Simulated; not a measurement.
**Equilibrium volume of SnS by functional**

```xyz
2
Lattice="0.0000 2.9000 2.9000 2.9000 0.0000 2.9000 2.9000 2.9000 0.0000" Properties=species:S:1:pos:R:3 pbc="T T T"
Sn    2.9000    2.9000    2.9000
S     0.0000    0.0000    0.0000
```

The cell is COD entry 1537798, as deposited and not checked against the literature; nothing was relaxed.

Spin–orbit coupling is left out, though it moves levels of the heavy atoms by tenths of an eV or more.

All-electron LAPW, scalar-relativistic.

Sampling and basis: a Γ-centred 9×9×9 k mesh, Fermi–Dirac smearing of 0.03 eV, basis error target 0.5 meV/atom, no spin polarisation.

With PBE, a Birch–Murnaghan fit over five volumes gives V0 = 25.01 Å³/atom, B0 = 53.9 GPa and B0′ = 4.13. At the listed cell (24.39 Å³/atom) the functionals give these pressures:

```
functional  P (GPa)
       PBE     1.42
       LDA    -3.24
    PBEsol    -1.68
    r²SCAN     0.33
```

Q: Taking the stiffness at this cell, B = B0 + B0′P = 59.7 GPa, to hold for all functionals, estimate each one's zero-pressure volume for this shape.

A: Murnaghan's form from the cell, V0 = V (1 − B0′P/B)^(−1/B0′), gives LDA 23.22, PBEsol 23.75, r²SCAN 24.53 Å³/atom, against 25.01 for PBE; in length, LDA -2.4 %, PBEsol -1.7 %, r²SCAN -0.6 % from PBE. Each functional's own stiffness differs, by 20 to 30 % at times, and the shifts of volume are uncertain by as much.

Q: A second LDA run at V/V(cell) = 0.96 gives -0.92 GPa. Use both LDA points to improve its estimate.

A: The mean modulus over that step is −ΔP/Δln V = 57 GPa. A Murnaghan curve with the same B0′ through both points has B0 = 66 GPa and V0 = 23.08 Å³/atom, which replaces the first estimate of 23.22.

Q: A second PBEsol run at V/V(cell) = 0.96 gives 0.74 GPa. Use both PBEsol points to improve its estimate.

A: The mean modulus over that step is −ΔP/Δln V = 59 GPa. A Murnaghan curve with the same B0′ through both points has B0 = 61 GPa and V0 = 23.69 Å³/atom, which replaces the first estimate of 23.75.

Q: A second r²SCAN run at V/V(cell) = 1.04 gives -1.83 GPa. Use both r²SCAN points to improve its estimate.

A: The mean modulus over that step is −ΔP/Δln V = 55 GPa. A Murnaghan curve with the same B0′ through both points has B0 = 58 GPa and V0 = 24.53 Å³/atom, which confirms the first estimate of 24.53.

Time and hardware: 15 timed runs behind this (inputs of 2 atoms) took 4.6 to 14 s of wall time each (median 6.3 s), on one thread of Arm Neoverse V1 or Intel Xeon Platinum 8488C (Sapphire Rapids), where recorded. Launch command of the longest: `dft run input.yaml --threads 1 --pin off --max-ram 2048MiB --backend cpu --events-out ev --progress --plain --runs-dir out`. Some hosts were shared, and the program was a development build.
